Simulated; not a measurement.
# TiAu (P-6m2): a series of runs

One crystal, TiAu, is run at these levels: PBEsol, RPBE, PBE; tasks: single point.

Everything below comes from runs of the program. Logs are shortened: lines on timing, memory, paths and dates and some standing lists are left out, and cuts for length are marked.

## Step 1: The structure

The structure is hexagonal, space group P-6m2 (No. 187). The conventional cell has a = 2.986 Å, b = 2.986 Å, c = 4.554 Å, α = 90.00°, β = 90.00°, γ = 120.00°. Au (site symmetry -6m2) has 6 Ti at 2.86 Å and 6 Au at 2.99 Å as nearest neighbours. Around Ti (site symmetry -6m2) lie 6 Au at 2.86 Å and 6 Ti at 2.99 Å.

Measurements of this composition are mostly on another form, of space group No. 51.

## Step 2: Single point, PBEsol

File input.yaml:

```yaml
crystal:
  lattice:
    - [2.9864759274, 0.0, 0.0]
    - [-1.4932379637, 2.5863640209, 0.0]
    - [0.0, 0.0, 4.554018]
  atoms:
    - { symbol: Au, position: [0.3333333333, 0.6666666667, 0.5] }
    - { symbol: Ti, position: [0.0, 0.0, 0.0] }
kpoints:
  mp_grid: { grid: [10, 10, 6] }
scf:
  occupations: { method: gaussian, width: 0.1 }
hamiltonian:
  xc: pbesol
  pseudopotentials: { kind: all_electron, lapw: { basis_error: 0.001 } }
output:
  forces: true
  stress: true
  eigenvalues: true
```

Potentials or basis: all-electron LAPW, scalar-relativistic.

Started as:

```
$ dft run input.yaml --threads 1 --pin off --max-ram 3072MiB --backend cpu --events-out ev --progress --plain --runs-dir out
```

What it wrote:

```text
Warning: RAYON_NUM_THREADS=1 ignored (pool sized by the plan → 1); use --threads N
LAPW: plane waves up to 7.896 Å⁻¹, error target 1.0e-3 eV per atom; small_component_spin mean_spin; Ti in spheres of 1.387 Å, 12 of its electrons in bands, Dirac shells []; Au in spheres of 1.469 Å, 43 of its electrons in bands, Dirac shells [] (how accurate: hamiltonian.pseudopotentials.lapw.basis_error, Limitations)
Engine: dft, aarch64-unknown-linux-gnu
Pseudopotentials: kind: all_electron
Pseudopotential: Au, LAPW, valence charge 43, lapw/all_electron/scalar/gaussian/Au, Koelling and Harmon's equation, gaussian nucleus
Pseudopotential: Ti, LAPW, valence charge 12, lapw/all_electron/scalar/gaussian/Ti, Koelling and Harmon's equation, gaussian nucleus
Functional definition: PBEsol
  exchange = pbesol_x
  correlation = pbesol_c
Crystal: 2 atoms, lattice volume = 35.176 Å³
Basis set: ecut = 237.5232707094055 eV, 299 PW (Γ), exchange–correlation at level 2
Bands: 33, of which v1, the nominal top of the filled ones, is band 28 counted from 1 (27 counted from 0)
Symmetry: 12 space group operations
Space group: P-6m2 (ITA 187), of the structure as read, at distance tolerance 3.3e-5 Å
k-points: 56 of 600 (time reversal used)
Non-local potential: Au, projectors of the file, none
Non-local potential: Ti, projectors of the file, none
Initial density: superposition of atomic densities (chi_scale 0.1, normalization cell, long waves kept (reshape's long-wave potential 0.00 eV rms))
Initial wavefunctions: plane waves of lowest kinetic energy (no species holds an atomic orbital)
Functional: x = pbesol(κ = 0.804, μ = 0.12345679012345678), c = pbesol(β = 0.046)
iter 1 solved again at ethr=1.68e-2 eV; its pass at ethr=1.00e-1 eV (dr2=9.24e0 eV) is discarded
SCF iter   1: F=—  HF=-540292.885874 eV  |F-HF|=—  |Δ(HF+E_count)|=         —  Δρ=8.46e-2  dr2=9.25e0  ethr=1.68e-2  ⟨swp⟩=2.0  Hψ=11261  notcnv=0
preconditioner: auto → Kerker (q_TF=auto, 2.939 Å⁻¹)  [metal: Δε(μ)=0.026 eV  Ē_g=5.808 eV  σ=0.100 eV  W_gap=0.15  n_scr=22 (ndim 8)  ℏωp=24.2 eV  f_vac=0.000  D(μ)=2.63/eV (n_scr^D=22)]
SCF iter   2: F=—  HF=-540293.645271 eV  |F-HF|=—  |Δ(HF+E_count)|=   7.59e-1  Δρ=6.07e-2  dr2=3.22e0  ethr=1.68e-2  ⟨swp⟩=2.1  Hψ=5158  notcnv=0
iter 3 solved again at ethr=1.67e-4 eV; its pass at ethr=5.85e-3 eV (dr2=9.18e-2 eV) is discarded
SCF iter   3: F=—  HF=-540290.689811 eV  |F-HF|=—  |Δ(HF+E_count)|=    2.96e0  Δρ=1.51e-2  dr2=9.18e-2  ethr=1.67e-4  ⟨swp⟩=2.0  Hψ=9360  notcnv=0
SCF iter   4: F=—  HF=-540290.633452 eV  |F-HF|=—  |Δ(HF+E_count)|=         —  Δρ=1.38e-2  dr2=2.76e-1  ethr=1.67e-4  ⟨swp⟩=2.0  Hψ=5700  notcnv=0
the basis was enlarged: its passes take 213.9 KiB over the memory plan, 1 of 1 planned eigensolver slots
SCF iter   5: F=—  HF=-540290.580374 eV  |F-HF|=—  |Δ(HF+E_count)|=   5.31e-2  Δρ=5.50e-3  dr2=3.43e-2  ethr=1.67e-4  ⟨swp⟩=2.0  Hψ=5275  notcnv=0
SCF iter   6: F=—  HF=-540290.570124 eV  |F-HF|=—  |Δ(HF+E_count)|=   1.03e-2  Δρ=2.54e-3  dr2=1.00e-2  ethr=6.23e-5  ⟨swp⟩=2.0  Hψ=5538  notcnv=0
SCF iter   7: F=—  HF=-540290.568064 eV  |F-HF|=—  |Δ(HF+E_count)|=   2.06e-3  Δρ=1.22e-3  dr2=1.52e-3  ethr=1.82e-5  ⟨swp⟩=2.0  Hψ=5536  notcnv=0
SCF iter   8: F=—  HF=-540290.567713 eV  |F-HF|=—  |Δ(HF+E_count)|=   3.51e-4  Δρ=3.66e-4  dr2=5.03e-5  ethr=2.75e-6  ⟨swp⟩=2.0  Hψ=5541  notcnv=0
SCF iter   9: F=—  HF=-540290.567720 eV  |F-HF|=—  |Δ(HF+E_count)|=   6.59e-6  Δρ=1.84e-4  dr2=3.08e-5  ethr=9.14e-8  ⟨swp⟩=2.0  Hψ=5540  notcnv=0
SCF iter  10: F=—  HF=-540290.567713 eV  |F-HF|=—  |Δ(HF+E_count)|=   6.49e-6  Δρ=5.55e-5  dr2=2.22e-6  ethr=5.60e-8  ⟨swp⟩=2.0  Hψ=5540  notcnv=0
SCF iter  11: F=-540290.567713 eV  HF=-540290.567713 eV  |F-HF|=2.79e-9  |Δ(HF+E_count)|=   6.59e-7  Δρ=1.33e-5  dr2=4.80e-8  ethr=4.03e-9  ⟨swp⟩=2.0  Hψ=5540  notcnv=0
SCF 1 converged in 11 iterations: F = -540290.567713 eV  dr2 = 4.80e-8
SCF converged after 11 iterations
Free energy (F): -540290.567713 eV
Harris-Foulkes:  -540290.567713 eV  (|F-HF|=2.79e-9)
Internal energy: -540290.550833 eV  (E = F + TS)
E sigma→0 (E₀):  -540290.559273 eV
Entropy (-TS):   -0.016879 eV (-8.440 meV/atom)
Fermi energy:    18.992654 eV
--- Per-component energies (eV) ---
  E_band       = -4221.417754
  E_kinetic    = 612728.117695
  E_xc         = -10891.874148
  E_electrostatic = -1142126.794380  (all electrons and nuclei)
  E_smearing   = -0.016879  (= −TS)
  E_closure    = 0.000000  (closes the sum)
  E_atoms      = -540279.110163  (free atoms, spherical and without spin; not in F)
  Σ components = -540290.567713   (vs F -540290.567713, Δ=0.00e0)
  Basis errors (estimates in eV, not in F): energy 2.1e-4 per atom: plane waves 1.6e-4 (8.4e-5 summed), levels above the bands 0.0e0, relativity 1.0e-8, radial functions 4.7e-5, core shells 8.6e-8; eigenvalues (radial functions only) 9.2e-7; not estimated: angular momenta, meshes, grids; target (lapw.basis_error) 1.0e-3; muffin-tin radii Ti 1.387 Å, Au 1.469 Å
--- Forces (eV/Å), atoms counted from 1 ---
  atom   1  Au     0.00000000     0.00000000     0.00000000
  atom   2  Ti     0.00000000     0.00000000     0.00000000
  max |Σ_I F_I| component: 3.24e-17 eV/Å
--- Stress (GPa, compression-positive) ---
       -7.147529       0.000000       0.000000
        0.000000      -7.147529       0.000000
        0.000000       0.000000      -7.640486
  P = ⅓ Tr σ = -7.3118 GPa (-73.118 kbar)
--- Band table (eV; the first three rows and the last of 56) ---
  k-point 0: bands = ["-304.1757", "-304.1701", "-304.1701", "-304.1340", "-304.1340", "-87.0401", "-60.1376", "-60.1339", "-60.1339", "-60.1203", "-60.1203", "-60.0882", "-60.0876", "-38.4703", "-38.3132", "-38.3132", "-37.8027", "-14.2606", "-13.8882", "-13.8882", "10.3509", "12.9225", "14.3010", "14.3010", "15.2658", "15.2658", "18.0580", "19.0669", "19.8046", "19.8046", "21.1873", "21.1873", "25.4169"]
  k-point 1: bands = ["-304.1757", "-304.1701", "-304.1701", "-304.1340", "-304.1340", "-87.0401", "-60.1376", "-60.1339", "-60.1339", "-60.1203", "-60.1203", "-60.0882", "-60.0876", "-38.4736", "-38.3132", "-38.3132", "-37.7991", "-14.2638", "-13.8882", "-13.8882", "10.5359", "13.0230", "14.2851", "14.2851", "15.2590", "15.2590", "17.2237", "19.0104", "19.8581", "19.8581", "21.1962", "21.1962", "26.5894"]
  k-point 2: bands = ["-304.1757", "-304.1701", "-304.1701", "-304.1340", "-304.1340", "-87.0401", "-60.1376", "-60.1339", "-60.1339", "-60.1203", "-60.1203", "-60.0882", "-60.0876", "-38.4801", "-38.3132", "-38.3132", "-37.7920", "-14.2702", "-13.8883", "-13.8883", "10.9581", "13.3865", "14.2567", "14.2567", "15.2401", "15.2401", "15.6340", "18.9032", "19.9904", "19.9904", "21.1877", "21.1877", "29.1568"]
  k-point 55: bands = ["-304.1757", "-304.1701", "-304.1701", "-304.1340", "-304.1340", "-87.0351", "-60.1375", "-60.1341", "-60.1340", "-60.1203", "-60.1202", "-60.0882", "-60.0878", "-38.4563", "-38.4001", "-38.3796", "-37.7365", "-14.1987", "-14.1983", "-14.1233", "13.4829", "13.9135", "14.0010", "14.2615", "14.4526", "18.2972", "18.3257", "18.8791", "19.2998", "21.0919", "22.4698", "24.3711", "24.4441"]
```

It took 34 s on 1 thread of Arm Neoverse V2, shared host; peak memory 0.35 GiB.

What came out:

```yaml
Free_energy: -540290.5677 eV
Pressure: -7.3 GPa
Band_gap_on_the_k_mesh: none (metal or under the smearing width)
```

Levels at points of the mesh, in eV from the Fermi level:
| k point | band 23 | band 24 | band 25 | band 26 | band 27 | band 28 | band 29 | band 30 | band 31 | band 32 |
| --- | --- | --- | --- | --- | --- | --- | --- | --- | --- | --- |
| (0.00, 0.00, 0.00) | -4.69 | -4.69 | -3.73 | -3.73 | -0.93 | 0.07 | 0.81 | 0.81 | 2.19 | 2.19 |
| (0.00, 0.00, -0.50) | -4.75 | -4.75 | -4.72 | -3.76 | -3.76 | -0.14 | 1.08 | 1.08 | 2.17 | 2.17 |
| (0.00, -0.50, 0.00) | -5.05 | -4.29 | -2.56 | -2.24 | -0.67 | -0.43 | 0.63 | 2.22 | 3.12 | 4.14 |
| (0.00, -0.50, -0.50) | -4.82 | -4.05 | -2.57 | -1.50 | -1.22 | 0.49 | 0.79 | 1.36 | 2.60 | 3.13 |

## Step 3: Single point, RPBE

Changes to input.yaml since step 2:

```diff
@@ -11,5 +11,5 @@
 scf:
-  occupations: { method: gaussian, width: 0.1 }
+  occupations: { method: gaussian, width: 0.05 }
 hamiltonian:
-  xc: pbesol
+  xc: rpbe
   pseudopotentials: { kind: all_electron, lapw: { basis_error: 0.001 } }
```

Potentials or basis: all-electron LAPW, scalar-relativistic.

Started as:

```
$ dft run input.yaml --threads 1 --pin off --max-ram 3072MiB --backend cpu --events-out ev --progress --plain --runs-dir out
```

Wall time 37 s (1 thread of Arm Neoverse V2, shared host); peak memory 0.34 GiB.

It converged, with:

- Free energy: -540477.0327 eV
- Pressure: 2.2 GPa
- Band gap on the k mesh: none (metal or under the smearing width)

Stress tensor (GPa, compression positive):
```
2.12 0.00 0.00
0.00 2.12 0.00
0.00 0.00 2.32
```

Levels at points of the mesh, in eV from the Fermi level:
| k point | band 23 | band 24 | band 25 | band 26 | band 27 | band 28 | band 29 | band 30 | band 31 | band 32 |
| --- | --- | --- | --- | --- | --- | --- | --- | --- | --- | --- |
| (0.00, 0.00, 0.00) | -4.74 | -4.74 | -3.78 | -3.78 | -0.95 | 0.07 | 0.80 | 0.80 | 2.16 | 2.16 |
| (0.00, 0.00, -0.50) | -4.80 | -4.80 | -4.73 | -3.82 | -3.82 | -0.13 | 1.06 | 1.06 | 2.14 | 2.14 |
| (0.00, -0.50, 0.00) | -5.09 | -4.34 | -2.63 | -2.22 | -0.69 | -0.44 | 0.61 | 2.18 | 3.07 | 4.11 |
| (0.00, -0.50, -0.50) | -4.85 | -4.11 | -2.64 | -1.51 | -1.22 | 0.51 | 0.78 | 1.33 | 2.56 | 3.08 |

## Step 4: Single point, PBE

Changes to input.yaml since step 3:

```diff
@@ -13,3 +13,3 @@
 hamiltonian:
-  xc: rpbe
+  xc: pbe
   pseudopotentials: { kind: all_electron, lapw: { basis_error: 0.001 } }
```

Started as:

```
$ dft run input.yaml --threads 1 --pin off --max-ram 3072MiB --backend cpu --events-out ev --progress --plain --runs-dir out
```

Wall time 38 s (1 thread of Arm Neoverse V2, shared host); peak memory 0.34 GiB.

The run converged. Its results:

| Property | Result |
| --- | --- |
| Free energy | -540458.5295 eV |
| Pressure | -1.2 GPa |
| Band gap on the k mesh | none (metal or under the smearing width) |

Levels at points of the mesh, in eV from the Fermi level:
```csv
k point,band 23,band 24,band 25,band 26,band 27,band 28,band 29,band 30,band 31,band 32
"(0.00, 0.00, 0.00)",-4.73,-4.73,-3.77,-3.77,-0.95,0.08,0.79,0.79,2.16,2.16
"(0.00, 0.00, -0.50)",-4.78,-4.78,-4.72,-3.80,-3.80,-0.15,1.06,1.06,2.14,2.14
"(0.00, -0.50, 0.00)",-5.08,-4.32,-2.61,-2.23,-0.69,-0.44,0.61,2.18,3.08,4.11
"(0.00, -0.50, -0.50)",-4.84,-4.09,-2.61,-1.51,-1.22,0.50,0.78,1.33,2.57,3.09
```

The run has no spin-orbit coupling, so splittings on Au are missing.

## Step 5: For comparison

An earlier run on the cell as given: functional PBE; potentials or basis all-electron LAPW, scalar-relativistic; cutoff 238 eV (chosen from the basis error); basis error allowed 0.001 eV/atom; k mesh 10 × 10 × 6; occupations fermi-dirac, width 0.05 eV; no spin polarisation.

* Pressure: -1.2 GPa
* Band gap on the k mesh: none (metal or under the smearing width)

## Step 6: The runs side by side

| level | smearing | gap on the mesh (eV) | pressure (GPa) |
| --- | --- | --- | --- |
| PBEsol | gaussian 0.1 eV | none | -7.3 |
| RPBE | gaussian 0.05 eV | none | 2.2 |
| PBE | gaussian 0.05 eV | none | -1.2 |
| PBE | fermi-dirac 0.05 eV | none | -1.2 |

Alike in all rows: task single point; potentials or basis all-electron LAPW, scalar-relativistic; no spin polarisation; cell as given; k mesh 10 × 10 × 6; cutoff (eV) 238; basis error allowed 0.001 eV/atom.

Every run on the cell as given and a fine mesh finds a metal. The pressure there spans -7.3 GPa (PBEsol) to 2.2 GPa (RPBE); a positive pressure means that this level wants a larger cell, a negative one a smaller.

Compare energies only between runs with the same functional and basis.
